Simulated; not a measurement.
# SnS (Pnma): single point with PBE

Aim: the single point of SnS with PBE.

Everything below comes from runs of the program. Logs are shortened: lines on timing, memory, paths and dates and some standing lists are left out, and cuts for length are marked.

## Step 1: Starting point

The structure is orthorhombic, space group Pnma (No. 62). The conventional cell has a = 11.200 Å, b = 3.987 Å, c = 4.334 Å, α = 90.00°, β = 90.00°, γ = 90.00°. Sn (site symmetry m) has 3 S at 2.63 to 2.67 Å as nearest neighbours. S (site symmetry m) is surrounded by 3 Sn at 2.63 to 2.67 Å.

## Step 2: Single point, PBE

Contents of input.yaml:

```yaml
crystal:
  lattice:
    - [11.2, 0.0, 0.0]
    - [0.0, 3.987, 0.0]
    - [0.0, 0.0, 4.334]
  atoms:
    - { symbol: Sn, position: [0.8806, 0.75, 0.8802] }
    - { symbol: Sn, position: [0.6194, 0.25, 0.3802] }
    - { symbol: Sn, position: [0.3806, 0.75, 0.6198] }
    - { symbol: Sn, position: [0.1194, 0.25, 0.1198] }
    - { symbol: S, position: [0.1492, 0.75, 0.5207] }
    - { symbol: S, position: [0.3508, 0.25, 0.0207] }
    - { symbol: S, position: [0.6492, 0.75, 0.9793] }
    - { symbol: S, position: [0.8508, 0.25, 0.4793] }
hamiltonian:
  xc: pbe
  pseudopotentials: { kind: paw }
kpoints:
  mp_grid: { grid: [4, 9, 9] }
scf:
  occupations: { method: fermi_dirac, width: 0.05 }
output:
  forces: true
  stress: true
  eigenvalues: true
```

Potentials or basis: built-in PAW.

On the command line:

```bash
$ dft run input.yaml --threads 2 --pin off --max-ram 5120MiB --backend cpu --events-out ev --progress --plain --runs-dir out
```

Output:

```text
Warning: RAYON_NUM_THREADS=2 ignored (pool sized by the plan → 2); use --threads N
Engine: dft, aarch64-unknown-linux-gnu
Pseudopotentials: kind: paw
Pseudopotential: Sn, paw, valence charge 14, recommended cutoff 420 eV (normal), Sn.paw
Pseudopotential: S, paw, valence charge 6, recommended cutoff 420 eV (normal), S.paw
Functional definition: PBE
  parameter kappa = 0.804
  parameter beta = 0.06672455060314922
  exchange = pbe_x(kappa = kappa, mu = beta*pi^2/3)
  correlation = pbe_c(beta = beta)
Crystal: 8 atoms, lattice volume = 193.532 Å³
Basis set: ecut = 420 eV, 3783 PW (Γ), exchange–correlation on 150×54×60 points (8 copies of the dense FFT grid, shifted against one another)
Bands: 48, of which v1, the nominal top of the filled ones, is band 40 counted from 1 (39 counted from 0)
Symmetry: 8 space group operations
Space group: Pnma (ITA 62), of the structure as read, at distance tolerance 5.8e-5 Å
k-points: 75 of 324
Non-local potential: Sn, projectors of the file, l = 0: 2, l = 1: 2, l = 2: 2, l = 3: 2
Non-local potential: S, projectors of the file, l = 0: 2, l = 1: 2, l = 2: 2
PAW form: soft (Blöchl's): semilocal exchange-correlation on the pseudo side does not see the compensation charge
PAW one-centre angular grid: Sn, 590 points (default); XC on 64 Gauss nodes
PAW one-centre angular grid: S, 110 points (default); XC on 64 Gauss nodes
Initial density: superposition of atomic densities (neutral atoms: chi_scale 0, normalization atom), corrected by the library's trained network
Initial wavefunctions: pseudopotential atomic-orbital guess
Functional: x = pbe(κ = 0.804, μ = 0.2195149727645171), c = pbe(β = 0.06672455060314922)
SCF iter   1: F=—  HF=-27708.684286 eV  |F-HF|=—  |Δ(HF+E_count)|=         —  Δρ=1.74e-3  dr2=8.90e-3  ethr=1.77e-3  ⟨swp⟩=7.3  Hψ=15064  notcnv=0  defer=4
preconditioner: auto → Resta (q_TF=auto, 2.355 Å⁻¹)  ε∞=3.2  [insulator: Δε(μ)=0.761 eV  Ē_g=16.251 eV  σ=0.050 eV  W_gap=1.00  n_scr=48 (ndim 8)  ℏωp=23.9 eV  f_vac=0.000  D(μ)=0.00/eV (n_scr^D=0)  ε∞_Penn≈3.2]
SCF iter   2: F=—  HF=-27708.680690 eV  |F-HF|=—  |Δ(HF+E_count)|=   3.60e-3  Δρ=7.44e-4  dr2=7.94e-4  ethr=1.11e-5  ⟨swp⟩=2.0  Hψ=7298  notcnv=0  defer=34
SCF iter   3: F=—  HF=-27708.680962 eV  |F-HF|=—  |Δ(HF+E_count)|=   2.72e-4  Δρ=3.81e-4  dr2=1.87e-4  ethr=9.93e-7  ⟨swp⟩=3.0  Hψ=6664  notcnv=0  defer=34
SCF iter   4: F=—  HF=-27708.681169 eV  |F-HF|=—  |Δ(HF+E_count)|=   2.07e-4  Δρ=7.75e-5  dr2=9.46e-6  ethr=2.34e-7  ⟨swp⟩=2.0  Hψ=4639  notcnv=0  defer=34
SCF iter   5: F=—  HF=-27708.681060 eV  |F-HF|=—  |Δ(HF+E_count)|=   1.09e-4  Δρ=1.26e-5  dr2=2.75e-7  ethr=1.18e-8  ⟨swp⟩=3.0  Hψ=6456  notcnv=0  defer=34
SCF iter   6: F=-27708.681060 eV  HF=-27708.681060 eV  |F-HF|=1.88e-8  |Δ(HF+E_count)|=   1.67e-7  Δρ=4.09e-6  dr2=2.58e-8  ethr=1.25e-10  ⟨swp⟩=9.8  Hψ=16022  notcnv=0
SCF 1 converged in 6 iterations: F = -27708.681060 eV  dr2 = 2.58e-8
SCF converged after 6 iterations
Free energy (F): -27708.681060 eV
Harris-Foulkes:  -27708.681060 eV  (|F-HF|=1.88e-8)
Internal energy: -27708.681051 eV  (E = F + TS)
E sigma→0 (E₀):  -27708.681056 eV
Entropy (-TS):   -0.000009 eV (-0.001 meV/atom)
Fermi energy:    8.709194 eV
--- Per-component energies (eV) ---
  E_band       = -404.483332
  E_kinetic    = 1169.237624
  E_local      = -4299.749673  (includes V_loc(G=0)·N_el)
  E_nonlocal   = -16.170935
  E_hartree    = 2451.352513
  E_xc         = -1921.410864
  E_vxc        = -736.149554  (∫ρ·V_xc dr)
  E_paw        = -18936.469069  (= ΣΔE_a)
  E_vpaw       = -1424.353767  (= ΣTr[D̂ρ^β])
  E_aug_tail   = 0.000005  (compensation charges beyond the density's cutoff)
  E_ewald      = -6155.470652
  E_smearing   = -0.000009  (= −TS)
  E_closure    = 0.000000  (closes the sum)
  Σ components = -27708.681060   (vs F -27708.681060, Δ=0.00e0)
--- Forces (eV/Å), atoms counted from 1 ---
  atom   1  Sn     0.11364517     0.00000000     0.06924741
  atom   2  Sn    -0.11364517     0.00000000     0.06924741
  atom   3  Sn     0.11364517     0.00000000    -0.06924741
  atom   4  Sn    -0.11364517     0.00000000    -0.06924741
  atom   5  S     -0.10271790     0.00000000     0.07233012
  atom   6  S      0.10271790     0.00000000     0.07233012
  atom   7  S     -0.10271790     0.00000000    -0.07233012
  atom   8  S      0.10271790     0.00000000    -0.07233012
  max |Σ_I F_I| component: 8.33e-17 eV/Å
--- Stress (GPa, compression-positive) ---
        2.451513       0.000000       0.000000
        0.000000       2.289792       0.000000
        0.000000       0.000000       2.150175
  P = ⅓ Tr σ = 2.2972 GPa (22.972 kbar)
--- Band table (eV; the first three rows and the last of 75) ---
  k-point 0: bands = ["-13.0173", "-12.9999", "-12.9957", "-12.9881", "-12.9840", "-12.9787", "-12.9781", "-12.9727", "-12.9714", "-12.9697", "-12.9678", "-12.9559", "-12.9526", "-12.9476", "-12.9254", "-12.9252", "-12.9132", "-12.9119", "-12.9074", "-12.8952", "-5.5764", "-5.2535", "-4.3148", "-3.8192", "1.0361", "2.1194", "2.7171", "3.5926", "3.6145", "4.6456", "4.7459", "4.8262", "5.1000", "5.1394", "5.8583", "6.1476", "6.3682", "7.0887", "7.4826", "7.7453", "9.2225", "11.2092", "11.2545", "11.3241", "11.6352", "12.0101", "12.4177", "13.2190"]
  k-point 1: bands = ["-13.0163", "-12.9993", "-12.9959", "-12.9879", "-12.9848", "-12.9800", "-12.9784", "-12.9731", "-12.9700", "-12.9677", "-12.9673", "-12.9561", "-12.9520", "-12.9475", "-12.9263", "-12.9238", "-12.9136", "-12.9127", "-12.9070", "-12.8956", "-5.5183", "-5.1997", "-4.3081", "-3.8362", "0.8363", "1.9913", "2.5975", "3.1089", "3.5384", "4.7160", "4.8197", "5.1215", "5.2050", "5.5360", "5.8974", "6.2772", "6.3852", "7.3235", "7.3491", "7.7576", "9.2876", "10.7944", "11.2878", "11.3684", "11.6036", "11.6847", "12.5493", "12.9076"]
  k-point 2: bands = ["-13.0136", "-12.9978", "-12.9967", "-12.9879", "-12.9866", "-12.9830", "-12.9790", "-12.9743", "-12.9660", "-12.9657", "-12.9628", "-12.9567", "-12.9510", "-12.9473", "-12.9267", "-12.9221", "-12.9151", "-12.9144", "-12.9059", "-12.8966", "-5.3510", "-5.0444", "-4.3084", "-3.8995", "0.4448", "1.7094", "1.8904", "2.7642", "3.4031", "5.0083", "5.0313", "5.3921", "5.6153", "5.9612", "5.9884", "6.4114", "6.9124", "6.9991", "7.7225", "7.8799", "9.5731", "9.9682", "10.9804", "11.0442", "11.2593", "11.5716", "12.1503", "12.4323"]
  k-point 74: bands = ["-13.0129", "-13.0129", "-13.0114", "-13.0114", "-12.9756", "-12.9756", "-12.9727", "-12.9727", "-12.9600", "-12.9600", "-12.9572", "-12.9572", "-12.9359", "-12.9359", "-12.9327", "-12.9327", "-12.9055", "-12.9055", "-12.9019", "-12.9019", "-4.1034", "-4.1034", "-4.0211", "-4.0211", "1.3259", "1.3259", "1.5848", "1.5848", "3.4868", "3.4868", "3.7528", "3.7528", "4.4234", "4.4234", "4.7000", "4.7000", "6.5356", "6.5356", "6.6920", "6.6920", "10.8265", "10.8265", "11.1135", "11.1135", "12.5664", "12.5664", "12.7969", "12.7969"]
```

It took 24 s on 2 threads of Arm Neoverse V1, shared host; peak memory 0.74 GiB.

What came out:

```yaml
Free_energy: -27708.6811 eV
Pressure: 2.3 GPa
Largest_force: 0.133 eV/Å
Band_gap_on_the_k_mesh: 0.77 eV, indirect (least direct gap 0.98 eV)
```

Forces in eV/Å, atoms in the order of the input:
```
Sn   0.114  0.000  0.069
Sn  -0.114  0.000  0.069
Sn   0.114  0.000 -0.069
Sn  -0.114  0.000 -0.069
S   -0.103  0.000  0.072
S    0.103  0.000  0.072
S   -0.103  0.000 -0.072
S    0.103  0.000 -0.072
```

Levels at points of the mesh, in eV from the valence-band top:
```
            k point  band 38  band 39  band 40  band 41  band 42  band 43
 (0.00, 0.00, 0.00)    -1.21    -0.82    -0.56     0.92     2.91     2.95
(-0.50, 0.00, 0.00)    -2.15    -0.65    -0.65     2.63     2.63     2.68
```

Caveat: odd divisions of the mesh miss points on the zone boundary, where band edges often lie, so the gap on the mesh can be too wide; spin-orbit coupling is left out, which moves the levels of the heavy elements.

## Step 3: Comparison with measurements

Step 2. The gap isn't set beside the deposited one, since this odd mesh misses points on the zone boundary.
